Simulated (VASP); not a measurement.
# TaC (Fm-3m) in VASP: notebook

Runs on TaC. Level: PBE. Tasks: optical spectrum, density of states, electric field gradients, core levels.

Everything below comes from runs of VASP 6.6.1. Logs are shortened: lines on timing, memory, paths and dates and some standing lists are left out, and cuts for length are marked.

## 1. The crystal as given

Symmetry: Fm-3m, No. 225, cubic system. Conventional cell: a = 4.446 Å, b = 4.446 Å, c = 4.446 Å, α = 90.00°, β = 90.00°, γ = 90.00°. Ta (site symmetry m-3m) is surrounded by 6 C at 2.22 Å. C (site symmetry m-3m) has 6 Ta at 2.22 Å as nearest neighbours.

## 2. Optical spectrum, PBE

File INCAR:

```
SYSTEM = TaC
  PREC = Accurate
  ENCUT = 520
  EDIFF = 1E-6
  ISMEAR = 0
  SIGMA = 0.02
  LREAL = .FALSE.
  LASPH = .TRUE.
  NELM = 80
  ALGO = Normal
  ISIF = 2
  LWAVE = .FALSE.
  LCHARG = .FALSE.
  GGA = PE
  LOPTICS = .TRUE.
  NBANDS = 40
  NEDOS = 2000
  CSHIFT = 0.1
```

File KPOINTS:

```
regular mesh
0
G
  10 10 10
  0 0 0
```

File POSCAR:

```
TaC
1.0
    0.0000000000      2.2230000000      2.2230000000
    2.2230000000      0.0000000000      2.2230000000
    2.2230000000      2.2230000000      0.0000000000
Ta C
1 1
Direct
    0.0000000000      0.0000000000      0.0000000000
    0.5000000000      0.5000000000      0.5000000000
```

Potentials or basis: VASP PAW PBE potentials, release 64 (Ta_pv, C).

On the command line:

```sh
cat potpaw_PBE.64/Ta_pv/POTCAR potpaw_PBE.64/C/POTCAR > POTCAR
mpirun -np 1 vasp_std > vasp.out
```

OUTCAR:

```text
SYSTEM = TaC
   PREC = Accurate
   ENCUT = 520
   EDIFF = 1E-6
   ISMEAR = 0
   LREAL = .FALSE.
   LASPH = .TRUE.
   NELM = 80
   ISIF = 2
   GGA = PE

 ion  position               nearest neighbor table
   1  0.000  0.000  0.000-   2 2.22   2 2.22   2 2.22   2 2.22   2 2.22   2 2.22
   2  0.500  0.500  0.500-   1 2.22   1 2.22   1 2.22   1 2.22   1 2.22   1 2.22

  LATTYP: Found a face centered cubic cell.
 ALAT       =     4.4460000000

  Lattice vectors:

 A1 = (   0.0000000000,   2.2230000000,   2.2230000000)
 A2 = (   2.2230000000,   0.0000000000,   2.2230000000)
 A3 = (   2.2230000000,   2.2230000000,   0.0000000000)

Analysis of symmetry for initial positions (statically):
=====================================================================
 Subroutine PRICEL returns:
 Original cell was already a primitive cell.

 Routine SETGRP: Setting up the symmetry group for a
 face centered cubic supercell.

 Subroutine GETGRP returns: Found 48 space group operations
 (whereof 48 operations were pure point group operations)
 out of a pool of 48 trial point group operations.

The static configuration has the point symmetry O_h .

Analysis of symmetry for dynamics (positions and initial velocities):
=====================================================================
 Subroutine PRICEL returns:
 Original cell was already a primitive cell.

 Routine SETGRP: Setting up the symmetry group for a
 face centered cubic supercell.

 Subroutine GETGRP returns: Found 48 space group operations
 (whereof 48 operations were pure point group operations)
 out of a pool of 48 trial point group operations.

The dynamic configuration has the point symmetry O_h .

 Subroutine INISYM returns: Found 48 space group operations
 (whereof 48 operations are pure point group operations),
 and found     1 'primitive' translations

----------------------------------------------------------------------------------------

                                     Primitive cell

  volume of cell :      21.9709

  direct lattice vectors                    reciprocal lattice vectors
     0.000000000  2.223000000  2.223000000    -0.224921278  0.224921278  0.224921278
     2.223000000  0.000000000  2.223000000     0.224921278 -0.224921278  0.224921278
     2.223000000  2.223000000  0.000000000     0.224921278  0.224921278 -0.224921278

  length of vectors
     3.143796749  3.143796749  3.143796749     0.389575080  0.389575080  0.389575080

  position of ions in fractional coordinates (direct lattice)
     0.000000000  0.000000000  0.000000000
     0.500000000  0.500000000  0.500000000

  ion indices of the primitive-cell ions
   primitive index   ion index
                 1           1
                 2           2

----------------------------------------------------------------------------------------

 KPOINTS: regular mesh

Automatic generation of k-mesh.
 Grid dimensions read from file:
 generate k-points for:   10   10   10

 Generating k-lattice:

  Cartesian coordinates                     Fractional coordinates (reciprocal lattice)
[... 76 lines left out ...]
   EFERMI_NEDOS =   21; number of points for ismear=-14 and -15
   IALGO  =     38    algorithm
   IMIX   =      4    mixing-type and parameters
     AMIX     =   0.40;   BMIX     =  1.00
     AMIX_MAG =   1.60;   BMIX_MAG =  1.00
  volume/ion in A,a.u.               =      10.99        74.13
  Fermi-wavevector in a.u.,A,eV,Ry     =   1.441526  2.724089 28.272865  2.077997
  Thomas-Fermi vector in A             =   2.560148
   LORBIT       =      0    0 simple, 1 ext, 2 COOP (PROOUT), +10 PAW based schemes
   GGA     = PE    functional components
   LHFCALC =     F    Hartree Fock is set to
   AEXX    =    0.0000 exact exchange contribution
   IVDW    =     0    specifies the selected vdW correction
   LEPSILON=     F    determine dielectric tensor
   LRPA    =     F    only Hartree local field effects (RPA)
 non-spin polarized calculation
 Gauss-broadening in eV      SIGMA  =   0.02
  energy-cutoff  :      520.00
  volume of cell :       21.97
 maximum number of plane-waves:       609
   NGX = 11   NGY = 11   NGZ = 11

 number of electron      15.0000001 magnetization

 Free energy of the ion-electron system (eV)
  ---------------------------------------------------
  ext. energy  EPLUGINS =         0.00000000
  ---------------------------------------------------
  free energy    TOTEN  =       -22.20145984 eV

  energy without entropy =      -22.20128824  energy(sigma->0) =      -22.20137404

 E-fermi :   8.3770     XC(G=0): -13.2352

 val. band max:        8.3724747875   @ k =   0.2000   0.0000   0.0000
 cond. band min:       8.5748689116   @ k =  -0.4000   0.3000   0.0000
 fundamental gap:      0.2023941241
 Fermi energy:         8.3769809981

 k-point     1 :       0.0000    0.0000    0.0000
  band No.  band energies     occupation
      1     -26.5867      2.00000
      2     -26.5867      2.00000
      3     -26.5867      2.00000
      4      -6.4054      2.00000
      5       7.1163      2.00000
      6       7.1163      2.00000
[... 505 lines left out ...]
      6       4.0919      2.00000
[... 11 lines left out ...]
     18      27.4671      0.00000
     19      32.1952      0.00000

 [... further k-points ...]

 [bands above 19 left out]

------------------------ aborting loop because EDIFF is reached ----------------------------------------

  FORCE on cell =-STRESS in cart. coord.  units (eV):
  Direction    XX          YY          ZZ          XY          YZ          ZX
  --------------------------------------------------------------------------------------
  -------------------------------------------------------------------------------------
  Total        1.0057711      1.0057711      1.0057711     -0.0000000     -0.0000000      0.0000000
  in kB       73.3434542     73.3434542     73.3434542     -0.0000000     -0.0000000      0.0000000
  external PRESSURE =      73.3434542 kB  Pullay stress =       0.0000000 kB

 VOLUME and BASIS-vectors are now :
 -----------------------------------------------------------------------------
  energy-cutoff  :      520.00
  volume of cell :       21.97
      direct lattice vectors                 reciprocal lattice vectors
     0.000000000  2.223000000  2.223000000    -0.224921278  0.224921278  0.224921278
     2.223000000  0.000000000  2.223000000     0.224921278 -0.224921278  0.224921278
     2.223000000  2.223000000  0.000000000     0.224921278  0.224921278 -0.224921278

 POSITION                                       TOTAL-FORCE (eV/Angst)
 -----------------------------------------------------------------------------------
      0.00000      0.00000      0.00000         0.000000      0.000000      0.000000
      2.22300      2.22300      2.22300        -0.000000     -0.000000     -0.000000
 -----------------------------------------------------------------------------------
    total drift:                                0.000000     -0.000000     -0.000000

  FREE ENERGIE OF THE ION-ELECTRON SYSTEM (eV)
  ---------------------------------------------------
  free  energy   TOTEN  =       -22.2014598416 eV

  energy  without entropy=      -22.2012882374  energy(sigma->0) =      -22.20137404

 electrical conductivity sigma (Mega S m-1) (frequency dependency in vasprun.xml)
  --------------------------------------------------------------------------------------
       0.124      -0.000       0.000
      -0.000       0.124       0.000
      -0.000      -0.000       0.124

  frequency dependent IMAGINARY DIELECTRIC FUNCTION (independent particle, no local field effects) density-density
     E(ev)      X         Y         Z        XY        YZ        ZX
  --------------------------------------------------------------------------------------------------------------
     0.00000     0.00000     0.00000     0.00000     0.00000     0.00000     0.00000
     1.19775    38.30246    38.30246    38.30246    -0.00000     0.00000    -0.00000
     2.39550     6.52646     6.52646     6.52646    -0.00000    -0.00000    -0.00000
     3.59325     8.14955     8.14955     8.14955    -0.00000    -0.00000    -0.00000
     4.79100    13.86390    13.86390    13.86390    -0.00000     0.00000    -0.00000
     5.98875    10.02400    10.02400    10.02400    -0.00000    -0.00000     0.00000
[... 92 lines left out ...]
   117.37950     0.00016     0.00016     0.00016    -0.00000     0.00000    -0.00000
   118.57725     0.00015     0.00015     0.00015    -0.00000     0.00000    -0.00000

  frequency dependent      REAL DIELECTRIC FUNCTION (independent particle, no local field effects) density-density
     E(ev)        X           Y           Z          XY          YZ          ZX
  --------------------------------------------------------------------------------------------------------------
     0.00000    21.81395    21.81395    21.81395    -0.00000     0.00000    -0.00000
     1.19775    10.08912    10.08912    10.08912    -0.00000     0.00000    -0.00000
     2.39550     8.55369     8.55369     8.55369     0.00000     0.00000    -0.00000
     3.59325    12.89896    12.89896    12.89896    -0.00000    -0.00000     0.00000
     4.79100    11.17999    11.17999    11.17999     0.00000    -0.00000     0.00000
     5.98875    -0.30195    -0.30195    -0.30195     0.00000     0.00000     0.00000
[... 92 lines left out ...]
   117.37950     0.91574     0.91574     0.91574    -0.00000    -0.00000    -0.00000
   118.57725     0.91763     0.91763     0.91763    -0.00000    -0.00000    -0.00000

  frequency dependent IMAGINARY DIELECTRIC FUNCTION (independent particle, no local field effects) current-current
     E(ev)      X         Y         Z        XY        YZ        ZX
  --------------------------------------------------------------------------------------------------------------
     0.00000    69.47540    69.47540    69.47540    -0.00000     0.00000    -0.00000
     1.19775    39.42144    39.42144    39.42144    -0.00000    -0.00000     0.00000
     2.39550     7.13383     7.13383     7.13383     0.00000     0.00000    -0.00000
     3.59325     8.81363     8.81363     8.81363     0.00000     0.00000    -0.00000
     4.79100    14.29528    14.29528    14.29528     0.00000    -0.00000     0.00000
     5.98875     9.98000     9.98000     9.98000    -0.00000    -0.00000    -0.00000
[... 92 lines left out ...]
   117.37950     0.00002     0.00002     0.00002    -0.00000     0.00000    -0.00000
   118.57725     0.00002     0.00002     0.00002    -0.00000     0.00000    -0.00000

  frequency dependent      REAL DIELECTRIC FUNCTION (independent particle, no local field effects) current-current
     E(ev)        X           Y           Z          XY          YZ          ZX
  --------------------------------------------------------------------------------------------------------------
     0.00000    21.45483    21.45483    21.45483    -0.00000     0.00000    -0.00000
     1.19775     3.61674     3.61674     3.61674     0.00000     0.00000    -0.00000
     2.39550     8.05964     8.05964     8.05964    -0.00000    -0.00000    -0.00000
     3.59325    12.45941    12.45941    12.45941     0.00000    -0.00000     0.00000
     4.79100    10.59961    10.59961    10.59961    -0.00000    -0.00000     0.00000
     5.98875    -0.62637    -0.62637    -0.62637     0.00000     0.00000    -0.00000
[... 92 lines left out ...]
   117.37950     0.91575     0.91575     0.91575     0.00000    -0.00000     0.00000
   118.57725     0.91764     0.91764     0.91764     0.00000    -0.00000     0.00000
```

It took 16 s on 1 thread of Intel Xeon Platinum 8559C (Emerald Rapids), shared host; peak memory 0.18 GiB.

What came out:

- Free energy: -22.2015 eV
- Pressure: 7.3 GPa
- Band gap on the k mesh: none (metal or under the smearing width)

Levels at points of the mesh, in eV from the Fermi level:
```
           k point  band 5  band 6  band 7  band 8  band 9  band 10  band 11  band 12
(0.00, 0.00, 0.00)   -1.26   -1.26   -1.26   -0.40   -0.40    -0.40     0.75     0.75
(0.50, 0.00, 0.00)   -8.70   -5.44   -5.44    2.84    2.84     3.82     5.50    10.12
(0.50, 0.50, 0.00)   -4.55   -4.50   -1.69   -1.69    2.72     4.22     4.22     7.04
```

Dielectric function (mean over the directions given):
```csv
energy (eV),real part,imaginary part
0.30,22.56,0.56
0.96,30.46,9.45
1.62,12.75,5.32
2.28,9.13,10.20
2.99,9.11,3.51
3.65,12.65,9.94
4.31,11.78,13.37
5.03,7.52,15.00
5.69,-0.45,11.00
6.35,-0.78,7.77
7.07,0.37,11.96
7.73,-1.52,6.61
8.38,0.62,6.40
9.10,-3.82,8.57
9.76,0.45,4.27
10.42,-1.97,4.40
11.08,-1.83,3.18
11.80,-1.57,4.81
12.46,-1.99,5.20
13.12,-1.83,3.10
13.83,-2.18,2.48
14.49,-1.19,2.03
15.15,-1.58,1.65
15.87,-1.44,1.05
16.53,-0.70,1.13
17.19,-0.44,0.99
17.91,-0.08,1.21
18.57,-0.07,1.27
19.22,-0.64,1.31
19.94,-0.10,0.85
```

Caveat: spectra need much finer meshes, so this one isn't converged; independent-particle spectra lack excitons; the intraband (Drude) part of a metal's response may be missing. The run has no spin-orbit coupling, so splittings on Ta are missing.

## 3. Density of states, PBE

POSCAR is that of step 2.

File INCAR.step1:

```
SYSTEM = TaC
ALGO = Normal ; EDIFF = 1E-6
ENCUT = 520 ; GGA = PE
ISIF = 2 ; ISMEAR = 0
LASPH = .TRUE. ; LCHARG = .TRUE.
LMAXMIX = 4 ; LREAL = .FALSE.
LWAVE = .FALSE. ; NBANDS = 14
NELM = 60 ; PREC = Accurate
SIGMA = 0.02
```

File KPOINTS.step1:

```
k-points
0
G
  10 10 10
  0 0 0
```

File INCAR.step2:

```
SYSTEM = TaC
ALGO = Normal ; EDIFF = 1E-6
ENCUT = 520 ; GGA = PE
ICHARG = 11 ; ISIF = 2
ISMEAR = -5 ; LASPH = .TRUE.
LCHARG = .FALSE. ; LMAXMIX = 4
LORBIT = 11 ; LREAL = .FALSE.
LWAVE = .FALSE. ; NBANDS = 14
NEDOS = 2001 ; NELM = 60
PREC = Accurate ; SIGMA = 0.02
```

File KPOINTS.step2:

```
k-points
0
G
  15 15 15
  0 0 0
```

Potentials or basis: VASP PAW PBE potentials, release 64 (Ta_pv, C).

On the command line:

```sh
cat potpaw_PBE.64/Ta_pv/POTCAR potpaw_PBE.64/C/POTCAR > POTCAR
cp INCAR.step1 INCAR
cp KPOINTS.step1 KPOINTS
mpirun -np 1 vasp_std > vasp.out
cp INCAR.step2 INCAR
cp KPOINTS.step2 KPOINTS
mpirun -np 1 vasp_std > vasp.out
```

It took 14 s on 1 thread of Intel Xeon Platinum 8559C (Emerald Rapids), shared host; peak memory 0.16 GiB.

Results (log left out):

```
Valence electrons inside the program's atomic spheres : Ta 8.98; C 2.46
```

Levels at points of the mesh, in eV from the Fermi level:
```tsv
k point	band 6	band 7	band 8	band 9	band 10	band 11
(0.00, 0.00, 0.00)	-1.38	-1.38	-0.52	-0.52	-0.52	0.63
```

States per cell in windows of 1 eV (zero at the Fermi level; states under -8 eV left out):
```
from (eV)  total  Ta1_d  C2_p  Ta1_p  Ta1_s  C2_s  C2_d
     -8.0   0.53   0.11  0.10   0.01   0.06  0.01  0.00
     -7.0   0.77   0.17  0.16   0.03   0.06  0.02  0.00
     -6.0   1.53   0.45  0.36   0.10   0.02  0.01  0.00
     -5.0   2.15   0.73  0.50   0.11   0.01  0.01  0.00
     -4.0   0.63   0.21  0.17   0.02   0.00  0.00  0.00
     -3.0   0.31   0.09  0.09   0.01   0.00  0.00  0.00
     -2.0   0.40   0.15  0.09   0.02   0.00  0.00  0.00
     -1.0   0.58   0.29  0.09   0.01   0.01  0.00  0.00
      0.0   0.74   0.42  0.09   0.01   0.01  0.01  0.00
      1.0   0.91   0.57  0.09   0.01   0.01  0.01  0.00
      2.0   1.56   1.10  0.13   0.01   0.02  0.01  0.00
      3.0   1.87   1.31  0.20   0.01   0.05  0.01  0.00
      4.0   0.91   0.63  0.09   0.01   0.03  0.02  0.00
      5.0   0.62   0.33  0.07   0.02   0.04  0.03  0.00
      6.0   0.80   0.38  0.08   0.04   0.04  0.07  0.00
      7.0   1.15   0.50  0.11   0.06   0.05  0.13  0.00
```

Caveat: tetrahedron occupations give inexact forces and stress in metals. The run has no spin-orbit coupling, so splittings on Ta are missing.

## 4. Electric field gradients, PBE

File INCAR:

```
  PREC = Accurate
  ENCUT = 520
  EDIFF = 1E-8
  ISMEAR = 0
  SIGMA = 0.02
  LREAL = F
  LASPH = T
  NELM = 80
  ALGO = Fast
  ISIF = 2
  LWAVE = F
  LCHARG = F
  GGA = PE
  LEFG = T
```

File KPOINTS:

```
regular mesh
0
Gamma
  10 10 10
```

POSCAR is that of step 3.

Potentials or basis: VASP PAW PBE potentials, release 64 (Ta_pv, C).

On the command line:

```sh
cat potpaw_PBE.64/Ta_pv/POTCAR potpaw_PBE.64/C/POTCAR > POTCAR
mpirun -np 1 vasp_std > vasp.out
```

OUTCAR:

```text
PREC = Accurate
   ENCUT = 520
   EDIFF = 1E-8
   ISMEAR = 0
   LREAL = F
   LASPH = T
   NELM = 80
   ISIF = 2
   GGA = PE

 ion  position               nearest neighbor table
   1  0.000  0.000  0.000-   2 2.22   2 2.22   2 2.22   2 2.22   2 2.22   2 2.22
   2  0.500  0.500  0.500-   1 2.22   1 2.22   1 2.22   1 2.22   1 2.22   1 2.22

  LATTYP: Found a face centered cubic cell.
 ALAT       =     4.4460000000

  Lattice vectors:

 A1 = (   0.0000000000,   2.2230000000,   2.2230000000)
 A2 = (   2.2230000000,   0.0000000000,   2.2230000000)
[... 551 lines left out ...]
  free  energy   TOTEN  =       -22.2014598130 eV

  energy  without entropy=      -22.2012882089  energy(sigma->0) =      -22.20137401

 Electric field gradients (V/A^2)
---------------------------------------------------------------------
 ion       V_xx      V_yy      V_zz      V_xy      V_xz      V_yz
---------------------------------------------------------------------
   1      -0.000    -0.000    -0.000    -0.000    -0.000    -0.000
   2      -0.000    -0.000     0.000     0.000     0.000     0.000
---------------------------------------------------------------------

 Electric field gradients after diagonalization (V/A^2)
 (convention: |V_zz| > |V_xx| > |V_yy|)
----------------------------------------------------------------------
 ion       V_xx      V_yy      V_zz     asymmetry (V_yy - V_xx)/ V_zz
----------------------------------------------------------------------
   1       0.000     0.000    -0.001       0.000
   2      -0.000    -0.000     0.001       0.000
----------------------------------------------------------------------

           NMR quadrupolar parameters

 Cq : quadrupolar parameter    Cq=e*Q*V_zz/h
 eta: asymmetry parameters     (V_yy - V_xx)/ V_zz
 Q  : nuclear electric quadrupole moment in mb (millibarn)
----------------------------------------------------------------------
 ion       Cq(MHz)       eta       Q (mb)
----------------------------------------------------------------------
   1      -0.000       0.000       1.000
   2       0.000       0.000       1.000
----------------------------------------------------------------------
```

OSZICAR:

```text
N       E                     dE             d eps       ncg     rms          rms(c)
DAV:   1     0.751824429881E+02    0.75182E+02   -0.82455E+03  1034   0.133E+03
DAV:   2    -0.223185213717E+02   -0.97501E+02   -0.94182E+02  1194   0.316E+02
DAV:   3    -0.256083701011E+02   -0.32898E+01   -0.31426E+01  1340   0.502E+01
[... 19 lines left out ...]
RMM:  23    -0.222014597522E+02    0.80876E-07   -0.14247E-08   672   0.125E-03    0.890E-04
RMM:  24    -0.222014597703E+02   -0.18140E-07   -0.17321E-09   594   0.431E-04    0.616E-04
RMM:  25    -0.222014597872E+02   -0.16900E-07   -0.25800E-10   324   0.176E-04    0.394E-04
RMM:  26    -0.222014598078E+02   -0.20619E-07   -0.99728E-10   557   0.317E-04    0.899E-05
RMM:  27    -0.222014598130E+02   -0.51848E-08   -0.55448E-11   126   0.114E-04
   1 F= -.22201460E+02 E0= -.22201374E+02  d E =-.171604E-03
```

stdout:

```text
POSCAR found type information on POSCAR TaC
 POSCAR found :  2 types and       2 ions
 scaLAPACK will be used
 LDA part: xc-table for (Slater+PW92), standard interpolation
 POSCAR, INCAR and KPOINTS ok, starting setup
 FFT: planning ... GRIDC
 FFT: planning ... GRID_SOFT
 FFT: planning ... GRID
 WAVECAR not read
 entering main loop
 num prob RMM:  25    -0.222014597872E+02   -0.16900E-07   -0.25800E-10   324   0.176E-04    0.394E-04
 num prob RMM:  26    -0.222014598078E+02   -0.20619E-07   -0.99728E-10   557   0.317E-04    0.899E-05
ion   1

ion   2
```

It took 11 s on 1 thread of Intel Xeon Platinum 8559C (Emerald Rapids), shared host; peak memory 0.14 GiB.

Results:

* Free energy: -22.2015 eV
* Pressure: 7.3 GPa
* Band gap on the k mesh: none (metal or under the smearing width)

Electric field gradients, principal values (V/Å²):
| atom | Vxx | Vyy | Vzz |
| --- | --- | --- | --- |
| 1 Ta | 0.000 | 0.000 | -0.001 |
| 2 C | 0.000 | 0.000 | 0.001 |

(Part 1 of 2 ends here.)
